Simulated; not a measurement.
## TiRh: the change of pressure and energy less free atoms with volume per atom

All results are calculated. Periodic Kohn-Sham DFT of a crystal at fixed atoms; pressure and stress are positive in compression; the energy is the free energy less that of spherical unpolarised free atoms; site moments are those in the method's own spheres, positive along +z.

Cell of the first row (space group P4/mmm, No. 123):
```
cell vectors (Å)
   2.9275     0.0000     0.0000
   0.0000     2.9275     0.0000
   0.0000     0.0000     3.2822
atoms (fractions of the cell vectors)
Ti  0.50000  0.50000  0.50000
Rh  0.00000  0.00000  0.00000
```

Settings of every row: method all-electron LAPW; functional PBE; relativity scalar; k mesh 14x14x12; filling fermi-dirac; smearing width 0.05 eV; basis error target 0.25 meV/atom; nucleus gaussian.

Atom start moment: 0 on all atoms.

```
row  volume per atom (Å³)  pressure (GPa)  energy less free atoms (eV/atom)
  1                14.065          13.904                           -7.6951
  2                14.506           6.716                           -7.7232
  3                14.955           0.488                            -7.733
  4                15.403               ?                                 ?
  5                15.852          -9.303                           -7.7069
```

Question: what pressure and energy less free atoms should row 4 give?

Worked fit of pressure. Take u = (V_r/V)^(2/3) − 1 with V_r = 14.73 Å³ an atom, which is twice the finite (Eulerian) strain; such expansions in the strain, on which the Birch-Murnaghan equation of state is built, carry the rest volume and the bulk modulus. The shown rows have u = 0.03128, 0.01027, -0.01006, -0.04776. Least squares give pressure = 3.4857 + 307.135 × u + 824.92 × u² GPa; a straight line predicts inner rows, each left out in turn, worse (root mean square 0.81 against 0.022 GPa). The rows lie off it by 0.004, -0.011, 0.009, -0.002 (root mean square 0.0074 GPa). The pressure vanishes at u = -0.0117, or V = 14.99 Å³ an atom, and there the bulk modulus at fixed shape and fractions is B = −V dP/dV = (2/3)(1 + u) dP/du = 190 GPa. Letting shape and atoms relax would as a rule lower it, by much in layered, chain or molecular crystals. The withheld row has u = -0.02934, so the fit gives 3.4857 + 307.135 × (-0.02934) + 824.92 × (-0.02934)² = -4.816 GPa.

The calculation gave -4.806 GPa. The fit lies 0.010 GPa (0.043 % of the column's range) below it; its largest miss of a shown row is 0.011 GPa.

Worked fit of energy less free atoms. Take u = (V_r/V)^(2/3) − 1 with V_r = 14.73 Å³ an atom, which is twice the finite (Eulerian) strain; such expansions in the strain, on which the Birch-Murnaghan equation of state is built, carry the rest volume and the bulk modulus. The shown rows have u = 0.03128, 0.01027, -0.01006, -0.04776. Least squares give energy less free atoms = −7.73025 + 0.4849 × u + 20.394 × u² eV/atom; a straight line predicts inner rows, each left out in turn, worse (root mean square 0.02 against 0.00016 eV/atom). The rows lie off it by 0.0000, -0.0001, 0.0001, 0.0000. Its lowest point lies at u = -0.0119, or V = 15 Å³ an atom, and the curvature there gives the bulk modulus at fixed shape and fractions, B = (4/9)(1 + u)² E″(u)/V = 189 GPa. Letting shape and atoms relax would as a rule lower it, by much in layered, chain or molecular crystals. The withheld row has u = -0.02934, so the fit gives −7.73025 + 0.4849 × (-0.02934) + 20.394 × (-0.02934)² = -7.7269 eV/atom.

The calculation gave -7.7268 eV/atom. The fit lies 0.0001 eV/atom (0.26 % of the column's range) below it, one unit of the last digit.

Cost: 5 timed runs behind this (inputs of 2 atoms) took 46 to 63 s of wall time each (median 51 s), on one thread (processor not recorded). The program was a development build.
